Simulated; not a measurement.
**Al2Ru: distorted cells**

The calculation used DFT PBE, scalar-relativistic, plane waves, PAW.

Plane waves to 420 eV, a k mesh through Γ of 18×18×18 on the computed 3-atom cell and Gaussian smearing (0.10 eV); no spin polarisation.

Reference cell:

```xyz
3
Lattice="-1.5604 1.5604 4.2218 1.5604 -1.5604 4.2218 1.5604 1.5604 -4.2218" Properties=species:S:1:pos:R:3 pbc="T T T"
Al    0.0000    0.0000    5.5660
Al    0.0000    0.0000    2.8776
Ru    0.0000    0.0000    0.0000
```

Each variant moves atoms of this cell by the vectors given, if any (Å), and then applies a symmetric strain (tensor components, Cartesian axes). The reference cell isn't relaxed at this level. Energies are per atom at zero smearing, counted from the lowest variant. Pressure is positive in compression.

1. strain (xx yy zz yz xz xy, %) -2.66 -2.66 -5.66 0.00 0.00 0.00; moves: Al1 (0.000, 0.000, 0.306); Al2 (0.000, 0.000, -0.306)
2. strain (xx yy zz yz xz xy, %) 1.75 1.75 7.75 0.00 0.00 0.00; moves: Al1 (0.000, 0.000, -0.037); Al2 (0.000, 0.000, 0.037)
3. strain (xx yy zz yz xz xy, %) -5.66 -5.66 0.34 0.00 0.00 0.00; moves: Al1 (0.000, 0.000, 0.027); Al2 (0.000, 0.000, 0.057); Ru3 (0.000, 0.000, -0.083)
4. strain (xx yy zz yz xz xy, %) 6.07 6.07 0.07 0.00 0.00 0.00; moves: Al1 (0.000, 0.000, 0.122); Al2 (0.000, 0.000, -0.122)

```tsv
result	ΔE (meV/atom)	P (GPa)	largest force (eV/Å)
A	150.8	33.12	1.56
B	70.0	-12.94	1.52
C	0.0	-11.35	0.18
D	623.4	38.07	5.68
```

Q: Which variant gave which result?

A: A is 3, B is 4, C is 2, D is 1.

Time and hardware: 4 timed runs behind this (PBE single point; inputs of 3 atoms) needed 22 to 38 s of wall time each, on one thread (processor not recorded). The program was a development build.
